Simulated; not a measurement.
Input and command of a plane-wave DFT calculation:

```yaml
crystal:
  lattice:
    - [3.751, 0.0, 0.0]
    - [0.0, 3.751, 0.0]
    - [0.0, 0.0, 3.751]
  atoms:
    - { symbol: "Y", position: [0.546175708, 0.546175708, 0.546175708] }
    - { symbol: Tl, position: [0.0, 0.0, 0.0] }
basis:
  ecutwfc: 420
kpoints:
  mp_grid: { grid: [12, 12, 12] }
hamiltonian:
  xc: pbesol
scf:
  occupations: { method: gaussian, width: 0.15 }
output:
  forces: true
  stress: true
  eigenvalues: true
```

```bash
dft run input.yaml --threads 1 --pin off --max-ram 2560MiB --backend cpu --events-out ev --progress --plain --runs-dir out
```

Processor: Arm Neoverse V1, 1 thread, on a host shared with other jobs.

**Question.** How long does it run, and how much memory does it take?

**Answer.** About 15 s on 1 thread of Arm Neoverse V1 (shared host), peak memory 0.44 GiB. It solves 16 bands at 189 k points (the mesh reduced by symmetry) with about 1021 plane waves, in 6 SCF iterations.
